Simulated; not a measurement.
**From the elastic tensor of ScF$_{3}$ to moduli and sound speeds**

These are results of DFT LDA, scalar-relativistic, plane waves, PAW, not measurements. Cutoff 420 eV, 6×6×6 k-points (Γ-centred), fixed occupations. No spin polarisation.

Symmetry: Pm-3m, No. 221, cubic system. Conventional cell: a = 3.973 Å, b = 3.973 Å, c = 3.973 Å, α = 90.00°, β = 90.00°, γ = 90.00°. Around Sc (site symmetry m-3m) lie 6 F at 1.99 Å. F (site symmetry 4/mmm) is surrounded by 2 Sc at 1.99 Å.

Relaxed-ion constants (GPa, on the Cartesian axes of the calculation):
```
280.8  19.4  19.4   0.0   0.0   0.0
 19.4 280.8  19.4   0.0   0.0   0.0
 19.4  19.4 280.8   0.0   0.0   0.0
  0.0   0.0   0.0  17.9   0.0   0.0
  0.0   0.0   0.0   0.0  17.9   0.0
  0.0   0.0   0.0   0.0   0.0  17.9
```

Density 2.700 g/cm³; 4 atoms in 62.71 Å³.

The values that follow are for a polycrystal of randomly turned grains, by Hill's mean where one number stands. In a crystal this anisotropic the Voigt and Reuss bounds lie far apart, so Hill's mean and the sound speeds and Debye temperature from it are rough.

With S = C⁻¹: B_V = (C11+C22+C33+2(C12+C13+C23))/9, G_V = (C11+C22+C33−C12−C13−C23+3(C44+C55+C66))/15, 1/B_R = S11+S22+S33+2(S12+S13+S23), 15/G_R = 4(S11+S22+S33−S12−S13−S23)+3(S44+S55+S66); Hill is their mean. Then v_l = √((B+4G/3)/ρ), v_t = √(G/ρ), v_m = [(2/v_t³+1/v_l³)/3]^(−1/3) and Θ = (ħ/k_B)·v_m·(6π²n/V)^(1/3) for n atoms in the volume V; E = 9BG/(3B+G), ν = (3B−2G)/(2(3B+G)) and A^U = 5G_V/G_R + B_V/B_R − 6.

| Quantity | Value |
| --- | --- |
| Bulk modulus, Voigt / Reuss / Hill | 106.6 / 106.6 / 106.6 GPa |
| Shear modulus, Voigt / Reuss / Hill | 63.0 / 27.3 / 45.2 GPa |
| Young's modulus | 119 GPa |
| Poisson ratio | 0.314 |
| Pugh ratio B/G | 2.36 |
| Universal anisotropy index | 6.53 |
| Longitudinal and transverse sound speeds | 7860 and 4090 m/s |
| Debye temperature from the mean sound speed | 544 K |

Cost: 1 run of about 0.23 core-minutes, on Arm Neoverse V2 (shared hosts).